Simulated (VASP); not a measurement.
Here is a VASP 6.6.1 calculation.

The input POSCAR:

```
NiO
1.0
    0.0000000000      2.0859016414      2.0859016414
    2.0859016414      0.0000000000      2.0859016414
    2.0859016414      2.0859016414      0.0000000000
Ni O
1 1
Direct
    0.0000000000      0.0000000000      0.0000000000
    0.5000000000      0.5000000000      0.5000000000
```

Contents of INCAR.step1:

```
ALGO = Normal
BPARAM = 20.0
CPARAM = 0.0093
EDIFF = 1E-8
EDIFFG = -0.002
ENCUT = 600
GGA = PS
IBRION = 2
ISIF = 3
ISMEAR = -1
IVDW_NL = 2
LASPH = True
LCHARG = False
LREAL = False
LUSE_VDW = True
LWAVE = False
NELM = 150
NSW = 40
PREC = Accurate
SIGMA = 0.1
```

Contents of INCAR.step2:

```
ALGO = Normal
BPARAM = 20.0
CPARAM = 0.0093
EDIFF = 1E-8
ENCUT = 600
GGA = PS
IBRION = 6
ISIF = 3
ISMEAR = -1
IVDW_NL = 2
LASPH = True
LCHARG = False
LREAL = False
LUSE_VDW = True
LWAVE = False
NELM = 150
NFREE = 2
NSW = 1
POTIM = 0.015
PREC = Accurate
SIGMA = 0.1
```

The input KPOINTS:

```
k-points
0
Gamma
  8 8 8
```

Potentials or basis: VASP PAW PBE potentials, release 64 (Ni, O).

The run is started by

```bash
$ cat potpaw_PBE.64/Ni/POTCAR potpaw_PBE.64/O/POTCAR > POTCAR
$ cp INCAR.step1 INCAR
$ mpirun -np 1 vasp_std > vasp.out
$ cp CONTCAR POSCAR
$ cp INCAR.step2 INCAR
$ mpirun -np 1 vasp_std > vasp.out
```

Task: What does it give for the elastic constants C11, C12, C44?

Result: 341, 188, 35 GPa.

Task: What does it give for the Voigt bulk modulus?

Result: 239 GPa.

Task: Predict the highest phonon frequency at Γ, LO-TO splitting left out.

Result: 349 cm⁻¹.

Task: Predict the relaxed volume.

Result: 8.56 Å³/atom.

Task: Estimate the relaxed cell.

Result: a = 2.893 Å, b = 2.893 Å, c = 2.893 Å, α = 60.00°, β = 60.00°, γ = 60.00°.

Phonon frequencies in cm⁻¹ (negative: imaginary):
```
              q point        frequencies
(0.000, 0.000, 0.000)  0 0 0 349 349 349
```

Caveat: the PAW data sets were made with another functional, which shifts forces and pressure a little; the run has no spin polarisation. Spin polarisation is off, so any magnetic state and its effect on volume and gap are missing.

The VASP run behind this (2 atoms in its input) needed 6.1 min of wall time on one MPI rank of AMD EPYC 9R45 (Zen 5). The host was shared with other jobs.
